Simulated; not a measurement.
Crystal: CsMg3.

```
Cs Mg
1.0
     3.75260    0.00000    0.00000
     0.00000    4.90076    0.00000
     0.00000    0.00000    8.43452
Cs Mg
1 3
Direct
  0.50000 0.00000 0.13759
  0.50000 0.50000 0.74904
  0.00000 0.50000 0.44918
  0.00000 0.00000 0.66419
```

The cell comes from a database or a generator and needn't be the stable form of this composition.

```yaml
Program: an electronic-structure code
Task: relaxation of cell and atoms
Functional: LDA
Potentials_or_basis: built-in PAW
Cutoff: "420 eV (not typed: the program's choice for these potentials)"
k_mesh: 5 × 5 × 3
Occupations: fermi-dirac, width 0.05 eV
Spin: no spin polarisation
```

At the start: volume 38.78 Å³/atom.

Question: How do energy, volume and symmetry change on relaxing?

Answer: It ends after 9 steps and the volume is 33.90 Å³/atom (-12.6 %); space group Pmm2 (No. 25, to 0.05 Å).

The path:
```csv
step,energy change (eV),largest force (eV/Å),volume (Å³)
1,0.0000,0.0922,155.12
2,-0.0614,0.0503,149.18
3,-0.1113,0.0250,137.70
4,-0.1190,0.0741,136.21
5,-0.1260,0.0451,135.60
6,-0.1260,0.0347,135.56
7,-0.1265,0.0015,135.42
8,-0.1266,0.0041,135.61
9,-0.1265,0.0041,135.61
```

Final structure:
```yaml
crystal:
  lattice:
    - [3.50297, 0.00000, 0.00000]
    - [0.00000, 5.01748, 0.00000]
    - [0.00000, 0.00000, 7.71570]
  atoms:
    - { symbol: Cs, position: [0.50000, 0.00000, 0.13788] }
    - { symbol: Mg, position: [0.50000, 0.50000, 0.75898] }
    - { symbol: Mg, position: [0.00000, 0.50000, 0.44325] }
    - { symbol: Mg, position: [0.00000, 0.00000, 0.65989] }
```

Caveat: the plane-wave basis is chosen anew once the cell has moved, so the energies of steps on either side of that aren't comparable; the PAW data sets come from PBE, with cores solved anew for the run's functional, which leaves a small shift of forces and pressure.

Run time: the LDA cell relaxation behind this (4 atoms in its input) took 41 s (wall time) on 2 threads of Arm Neoverse V1, with a peak memory of 0.38 GiB. The command was `dft run input.yaml --threads 2 --pin off --max-ram 5632MiB --backend cpu --events-out ev --progress --plain --runs-dir out`. The host was shared, and the program was a development build.
